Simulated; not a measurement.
The system is V.

```
CELL_PARAMETERS angstrom
-1.51435 1.51435 1.51435
1.51435 -1.51435 1.51435
1.51435 1.51435 -1.51435
ATOMIC_POSITIONS crystal
V 0.00000 0.00000 0.00000
```

Program: an electronic-structure code. Alike in all runs: task density of states; potentials or basis all-electron LAPW, scalar-relativistic; spin collinear, ferromagnetic start; cell as given; k mesh 12 × 12 × 12; cutoff (eV) 257; smearing fermi-dirac 0.05 eV; basis error allowed 0.001 eV/atom.

Question: Order these runs on this cell by their pressure, lowest first.
A. level PBEsol
B. level PBEsol+U; U V d U = 2 eV
C. level PBEsol+U; U V d U = 6 eV
D. level PBEsol+U; U V d U = 4 eV

Answer: A (-12.1 GPa), B (-8.5 GPa), D (21.4 GPa), C (55.9 GPa).

Caveats: the magnetic state may not be the lowest (some runs); U is the effective U less J, on atomic orbitals that reach past the spheres (some runs); the U is typed as a test and isn't derived for this compound (some runs); the pressure on the cell as given is tens of GPa (some runs); the starting moments weren't kept (some runs).

Runs at the PBE level aren't shown here.

Cost: 4 timed runs behind this needed 9.9 to 88 s of wall time each, on 2 threads of Intel Xeon Platinum 8175M (Skylake/Cascade Lake). Launch command: `dft run input.yaml --threads 2 --pin off --max-ram 6144MiB --backend cpu --events-out ev --progress --plain --runs-dir out`. The hosts were shared, and the program was a development build.
